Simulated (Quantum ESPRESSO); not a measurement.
# KNbO3 (Pm-3m) in Quantum ESPRESSO: notebook, part 3 of 4

Quantum ESPRESSO 7.5. The steps go on from the part before.

**5. Phonons, RPBE**

pw.in

```
&CONTROL
  calculation = 'scf'
  prefix = 'pwscf'
  outdir = './tmp'
  pseudo_dir = './pseudo'
  tprnfor = .true.
  tstress = .true.
  disk_io = 'low'
/
&SYSTEM
  ibrav = 0
  nat = 5
  ntyp = 3
  ecutwfc = 84
  nbnd = 28
  input_dft = 'rpbe'
  occupations = 'smearing'
  smearing = 'fd'
  degauss = 0.00367493
/
&ELECTRONS
  conv_thr = 1d-09
  electron_maxstep = 120
  mixing_beta = 0.5
/
ATOMIC_SPECIES
Nb    92.9064 Nb.upf
K     39.0983 K.upf
O     15.9990 O.upf
CELL_PARAMETERS angstrom
   4.0291827800    0.0000000000    0.0000000000
   0.0000000000    4.0291827800    0.0000000000
   0.0000000000    0.0000000000    4.0291827800
ATOMIC_POSITIONS crystal
Nb     0.5000000000    0.5000000000    0.5000000000
K      0.0000000000    0.0000000000    0.0000000000
O      0.5000000000    0.5000000000    0.0000000000
O      0.5000000000    0.0000000000    0.5000000000
O      0.0000000000    0.5000000000    0.5000000000
K_POINTS automatic
6 6 6 1 1 1
```

relax.in

```
&CONTROL
  calculation = 'vc-relax'
  prefix = 'pwscf'
  outdir = './tmp'
  pseudo_dir = './pseudo'
  tprnfor = .true.
  tstress = .true.
  disk_io = 'low'
  nstep = 40
  forc_conv_thr = 0.0001
  etot_conv_thr = 1d-06
/
&SYSTEM
  ibrav = 0
  nat = 5
  ntyp = 3
  ecutwfc = 84
  nbnd = 28
  input_dft = 'rpbe'
  occupations = 'smearing'
  smearing = 'fd'
  degauss = 0.00367493
/
&ELECTRONS
  conv_thr = 1d-09
  electron_maxstep = 120
  mixing_beta = 0.5
/
&IONS
  ion_dynamics = 'bfgs'
/
&CELL
  cell_dynamics = 'bfgs'
  press = 0
  press_conv_thr = 0.2
/
ATOMIC_SPECIES
Nb    92.9064 Nb.upf
K     39.0983 K.upf
O     15.9990 O.upf
CELL_PARAMETERS angstrom
   4.0291827800    0.0000000000    0.0000000000
   0.0000000000    4.0291827800    0.0000000000
   0.0000000000    0.0000000000    4.0291827800
ATOMIC_POSITIONS crystal
Nb     0.5000000000    0.5000000000    0.5000000000
K      0.0000000000    0.0000000000    0.0000000000
O      0.5000000000    0.5000000000    0.0000000000
O      0.5000000000    0.0000000000    0.5000000000
O      0.0000000000    0.5000000000    0.5000000000
K_POINTS automatic
6 6 6 1 1 1
```

scf2.in

```
&CONTROL
  calculation = 'scf'
  prefix = 'pwscf'
  outdir = './tmp'
  pseudo_dir = './pseudo'
  tprnfor = .true.
  tstress = .true.
  disk_io = 'low'
/
&SYSTEM
  ibrav = 0
  nat = 5
  ntyp = 3
  ecutwfc = 84
  nbnd = 28
  input_dft = 'rpbe'
  occupations = 'fixed'
/
&ELECTRONS
  conv_thr = 1d-13
  electron_maxstep = 120
  mixing_beta = 0.5
  startingpot = 'file'
  startingwfc = 'file'
/
ATOMIC_SPECIES
Nb    92.9064 Nb.upf
K     39.0983 K.upf
O     15.9990 O.upf
CELL_PARAMETERS angstrom
   4.0524376622    0.0000000000    0.0000000000
   0.0000000000    4.0524376622    0.0000000000
   0.0000000000    0.0000000000    4.0524376622
ATOMIC_POSITIONS crystal
Nb     0.5000000000    0.5000000000    0.5000000000
K      0.0000000000    0.0000000000    0.0000000000
O      0.5000000000    0.5000000000    0.0000000000
O      0.5000000000    0.0000000000    0.5000000000
O      0.0000000000    0.5000000000    0.5000000000
K_POINTS automatic
6 6 6 1 1 1
```

ph.in

```
phonons of KNbO3
&INPUTPH
  prefix = 'pwscf'
  outdir = './tmp'
  tr2_ph = 1d-16
  fildyn = 'dyn'
  niter_ph = 60
  alpha_mix(1) = 0.7
  epsil = .true.
/
0.0000000000 0.0000000000 0.0000000000
```

dynmat.in

```
&INPUT
  fildyn = 'dyn'
  asr = 'crystal'
  lperm = .true.
  filout = 'dynmat.disp'
  fileig = 'dynmat.eig'
/
```

dynmat_lo.in

```
&INPUT
  fildyn = 'dyn'
  asr = 'crystal'
  filout = 'dynmat_lo.disp'
  fileig = 'dynmat_lo.eig'
  q(1) = 0
  q(2) = 0
  q(3) = 1
/
```

Potentials or basis: PseudoDojo 0.4.1 SR PBE standard.

The run is started by

```
> OMP_NUM_THREADS=1 pw.x -in pw.in > pw.out
> OMP_NUM_THREADS=1 pw.x -in relax.in > relax.out
> OMP_NUM_THREADS=1 pw.x -in scf2.in > scf2.out
> OMP_NUM_THREADS=1 ph.x -in ph.in > ph.out
> OMP_NUM_THREADS=1 dynmat.x -in dynmat.in > dynmat.out
> OMP_NUM_THREADS=1 dynmat.x -in dynmat_lo.in > dynmat_lo.out
```

pw.out:

```text
This program is part of the open-source Quantum ESPRESSO suite
     for quantum simulation of materials; please cite
         "P. Giannozzi et al., J. Phys.:Condens. Matter 21 395502 (2009);
         "P. Giannozzi et al., J. Phys.:Condens. Matter 29 465901 (2017);
         "P. Giannozzi et al., J. Chem. Phys. 152 154105 (2020);
     in publications or presentations arising from this work. More details at

     IMPORTANT: XC functional enforced from input :
     Exchange-correlation= RPBE
                           (   1   4  44   4   0   0   0)
     Any further DFT definition will be discarded
     Please, verify this is what you really want

     Message from routine setup:
     using ibrav=0 with symmetry is DISCOURAGED, use correct ibrav instead

     G-vector sticks info
     --------------------
     sticks:   dense  smooth     PW     G-vecs:    dense   smooth      PW
     Sum        1565    1565    437                45961    45961    6931

     Using Slab Decomposition

     bravais-lattice index     =            0
     lattice parameter (alat)  =       7.6141  a.u.
     unit-cell volume          =     441.4154 (a.u.)^3
     number of atoms/cell      =            5
     number of atomic types    =            3
     number of electrons       =        40.00
     number of Kohn-Sham states=           28
     kinetic-energy cutoff     =      84.0000  Ry
     charge density cutoff     =     336.0000  Ry
     scf convergence threshold =      1.0E-09
     mixing beta               =       0.5000
     number of iterations used =            8  plain     mixing
     Exchange-correlation= RPBE
                           (   1   4  44   4   0   0   0)

     celldm(1)=   7.614052  celldm(2)=   0.000000  celldm(3)=   0.000000
     celldm(4)=   0.000000  celldm(5)=   0.000000  celldm(6)=   0.000000

     crystal axes: (cart. coord. in units of alat)
               a(1) = (   1.000000   0.000000   0.000000 )
               a(2) = (   0.000000   1.000000   0.000000 )
               a(3) = (   0.000000   0.000000   1.000000 )

     reciprocal axes: (cart. coord. in units 2 pi/alat)
               b(1) = (  1.000000  0.000000  0.000000 )
               b(2) = (  0.000000  1.000000  0.000000 )
               b(3) = (  0.000000  0.000000  1.000000 )

     PseudoPot. # 1 for Nb read from file:
[... 38 lines left out ...]

     48 Sym. Ops., with inversion, found

   Cartesian axes

     site n.     atom                  positions (alat units)
         1        Nb     tau(   1) = (   0.5000000   0.5000000   0.5000000  )
         2        K      tau(   2) = (   0.0000000   0.0000000   0.0000000  )
         3        O      tau(   3) = (   0.5000000   0.5000000   0.0000000  )
         4        O      tau(   4) = (   0.5000000   0.0000000   0.5000000  )
         5        O      tau(   5) = (   0.0000000   0.5000000   0.5000000  )

     number of k points=    10  Fermi-Dirac smearing, width (Ry)=  0.0037
                       cart. coord. in units 2pi/alat
        k(    1) = (   0.0833333   0.0833333   0.0833333), wk =   0.0740741
        k(    2) = (   0.0833333   0.0833333   0.2500000), wk =   0.2222222
        k(    3) = (   0.0833333   0.0833333   0.4166667), wk =   0.2222222
        k(    4) = (   0.0833333   0.2500000   0.2500000), wk =   0.2222222
        k(    5) = (   0.0833333   0.2500000   0.4166667), wk =   0.4444444
        k(    6) = (   0.0833333   0.4166667   0.4166667), wk =   0.2222222
        k(    7) = (   0.2500000   0.2500000   0.2500000), wk =   0.0740741
        k(    8) = (   0.2500000   0.2500000   0.4166667), wk =   0.2222222
        k(    9) = (   0.2500000   0.4166667   0.4166667), wk =   0.2222222
        k(   10) = (   0.4166667   0.4166667   0.4166667), wk =   0.0740741

     Dense  grid:    45961 G-vectors     FFT dimensions: (  45,  45,  45)

     Initial potential from superposition of free atoms

     starting charge      39.9784, renormalised to      40.0000
     Starting wfcs are   27 randomized atomic wfcs +    1 random wfcs

     Self-consistent Calculation

     iteration #  1     ecut=    84.00 Ry     beta= 0.50
     Davidson diagonalization with overlap
     ethr =  1.00E-02,  avg # of iterations =  6.9

     total energy              =    -283.57743822 Ry
     estimated scf accuracy    <       2.55935037 Ry
[... 71 lines left out ...]
     iteration # 12     ecut=    84.00 Ry     beta= 0.50
     Davidson diagonalization with overlap
     ethr =  3.30E-12,  avg # of iterations =  3.9

     End of self-consistent calculation

          k = 0.0833 0.0833 0.0833 (  5704 PWs)   bands (ev):

   -46.7302 -22.7720 -22.7714 -22.7714 -19.0926  -8.6400  -8.2239  -8.2239
    -2.6020  -2.6020  -2.5689   5.9058   5.9687   5.9687   6.9598   6.9598
     7.2772   7.3942   7.4948   7.4948  10.2773  10.3447  10.3447  13.9812
    13.9812  15.6708  16.9321  16.9321
[... 59 lines left out ...]
   -46.7250 -22.8671 -22.8669 -22.8669 -19.0545  -7.4922  -7.4431  -7.4431
    -2.7826  -2.7826  -2.7370   3.3089   3.3089   4.1087   4.5821   4.6730
     4.6730   8.2064   8.2064   8.2677  13.3127  13.3498  13.3498  17.6264
    17.6264  17.6504  18.6386  18.6386

     the Fermi energy is     9.2848 ev

!    total energy              =    -284.52948900 Ry
     estimated scf accuracy    <          7.8E-10 Ry
     smearing contrib. (-TS)   =      -0.00000000 Ry
     internal energy E=F+TS    =    -284.52948900 Ry

     The total energy is F=E-TS. E is the sum of the following terms:
     one-electron contribution =     -73.22795890 Ry
     hartree contribution      =      58.24421073 Ry
     xc contribution           =     -64.28532647 Ry
     ewald contribution        =    -205.26041437 Ry

     convergence has been achieved in  12 iterations

     Forces acting on atoms (cartesian axes, Ry/au):

     atom    1 type  1   force =     0.00000000    0.00000000    0.00000000
     atom    2 type  2   force =     0.00000000    0.00000000    0.00000000
     atom    3 type  3   force =     0.00000000    0.00000000    0.00000000
     atom    4 type  3   force =     0.00000000    0.00000000    0.00000000
     atom    5 type  3   force =     0.00000000    0.00000000    0.00000000

     Total force =     0.000000     Total SCF correction =     0.000000

     Computing stress (Cartesian axis) and pressure

          total   stress  (Ry/bohr**3)                   (kbar)     P=       29.55
   0.00020088   0.00000000   0.00000000           29.55        0.00        0.00
   0.00000000   0.00020088   0.00000000            0.00       29.55        0.00
   0.00000000   0.00000000   0.00020088            0.00        0.00       29.55

=------------------------------------------------------------------------------=
   JOB DONE.
=------------------------------------------------------------------------------=
```

relax.out:

```text
This program is part of the open-source Quantum ESPRESSO suite
     for quantum simulation of materials; please cite
         "P. Giannozzi et al., J. Phys.:Condens. Matter 21 395502 (2009);
         "P. Giannozzi et al., J. Phys.:Condens. Matter 29 465901 (2017);
         "P. Giannozzi et al., J. Chem. Phys. 152 154105 (2020);
[... 1174 lines left out ...]
   0.00000000   0.00000117   0.00000000            0.00        0.17        0.00
   0.00000000   0.00000000   0.00000117            0.00        0.00        0.17

=------------------------------------------------------------------------------=
   JOB DONE.
=------------------------------------------------------------------------------=
```

Results:

- Free energy: -3871.2316 eV
- Relaxed volume: 13.31 Å³/atom
- Relaxed cell: a = 4.052 Å, b = 4.052 Å, c = 4.052 Å, α = 90.00°, β = 90.00°, γ = 90.00°
- Space group after relaxing (to 0.05 Å): Pm-3m (No. 221)
- Pressure after relaxing: 0.0 GPa
- Electronic dielectric tensor (diagonal): 6.37
- Born charges (mean of the diagonal): Nb +9.66; K +1.14; O -3.59 e
- Highest phonon frequency at Γ, LO-TO splitting left out: 453 cm⁻¹
- Most unstable mode: 269i cm⁻¹

Step by step:
| step | energy change (eV) | largest force (eV/Å) | pressure (GPa) | volume (Å³) |
| --- | --- | --- | --- | --- |
| 1 | 0.0000 | 0.0000 | 2.96 | 65.41 |
| 2 | -0.0102 | 0.0000 | 0.37 | 66.40 |
| 3 | -0.0104 | 0.0000 | 0.01 | 66.55 |
| 4 | -0.0104 | 0.0000 | 0.00 | 66.55 |

Final structure:
```
Nb K O
1.0
     4.05244    0.00000    0.00000
     0.00000    4.05244    0.00000
     0.00000    0.00000    4.05244
Nb K O
1 1 3
Cartesian
  2.0262 2.0262 2.0262
  0.0000 0.0000 0.0000
  2.0262 2.0262 0.0000
  2.0262 0.0000 2.0262
  0.0000 2.0262 2.0262
```

Phonon frequencies in cm⁻¹ (negative: imaginary):
| q point | frequencies |
| --- | --- |
| (0.000, 0.000, 0.000) | -269 -269 -269 -13 -13 -13 178 178 178 260 260 260 453 453 453 |

Electronic dielectric tensor:
```
6.37 0.00 0.00
0.00 6.37 0.00
0.00 0.00 6.37
```

Born effective charge tensors (e):
atom 1, Nb
```
9.66 0.00 0.00
0.00 9.66 0.00
0.00 0.00 9.66
```
atom 2, K
```
1.14 0.00 0.00
0.00 1.14 0.00
0.00 0.00 1.14
```
atom 3, O
```
-1.70  0.00  0.00
 0.00 -1.70  0.00
 0.00  0.00 -7.37
```
atom 4, O
```
-1.70  0.00  0.00
 0.00 -7.37  0.00
 0.00  0.00 -1.70
```
atom 5, O
```
-7.37  0.00  0.00
 0.00 -1.70  0.00
 0.00  0.00 -1.70
```

Optical modes at Γ, degenerate ones joined, polar ones without the macroscopic field:
```csv
cm⁻¹,components,symmetry,active in,"IR intensity, summed ((D/Å)²/amu)"
270i,3,T1u,IR,298.84
178,3,T1u,IR,5.26
260,3,T2u,silent,0.00
453,3,T1u,IR,27.83
```

Zone-centre frequencies without and with the macroscopic field along z (cm⁻¹):
```tsv
	optical modes in rising order
without	270i 270i 270i 178 178 178 260 260 260 453 453 453
with the field	270i 270i 171 178 178 260 260 260 407 453 453 725
```

Caveat: the potentials were made for another functional, which shifts forces and pressure; some modes are imaginary.

(Continued in part 4 of 4.)
